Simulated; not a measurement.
# One structure, 4 elements: MgO, MgS, MgSe, MgTe

Plane-wave DFT with scalar-relativistic PAW potentials, cutoff 420 eV, Γ-centred meshes chosen by cell and gap, Gaussian smearing with energies taken to zero width. Every cell was relaxed (cell and atoms) in a run of its own, within the symmetry of its start. Functional: PBE.

All members share space group F-43m and the same sites; only the element on one set of sites changes (O, S, Se, Te). Members needn't be the stable form of their composition. Energies over the elements, where given, are against the elements' standard states in the same functional (H₂, N₂, O₂ and halogens uncorrected, Hg as a solid). The first member:

Space group F-43m (No. 216). a = 4.613 Å, b = 4.613 Å, c = 4.613 Å, α = 90.00°, β = 90.00°, γ = 90.00°
```
atom site symmetry x y z
  Mg    4a      -43m  0.0000  0.0000  0.0000
   O    4c      -43m  0.2500  0.2500  0.2500
```

| compound | V (Å³/atom) | a (Å) | gap on mesh (eV) | energy over elements (eV/atom) |
| --- | --- | --- | --- | --- |
| MgO | 12.27 | 4.613 | 3.48 | -2.584 |
| MgS | 23.12 | 5.697 | 3.37 | -1.430 |
| MgTe | 34.48 | 6.509 | 2.33 | -0.882 |

Problem. Predict the member with Se.

Solution. V (Å³/atom) 26.93, a (Å) 5.995, gap on mesh (eV) 2.54, energy over elements (eV/atom) -1.256. Interpolating linearly in period between S and Te would give 28.80 Å³/atom (6.9 % too large) and a gap of 2.85 eV, with -1.156 eV/atom over the elements. Over the whole series the volume grows at each step down the group; the gap narrows; binding against the elements weakens. The p levels of the anion rise down the group and lift the valence band, the usual cause of such narrowing. Less electronegative, larger anions gain less from charge transfer and lattice energy, in line with the weaker binding.

Spin-orbit coupling is left out, which matters for the bands of heavy elements.

Cost: 9 timed runs behind this (inputs of 2 to 32 atoms) took 3.5 to 39 s of wall time each (median 10 s), on 1 to 10 threads of various Arm Neoverse and Intel Xeon processors (where recorded). Some hosts were shared, so the times are rough. The program was a development build.
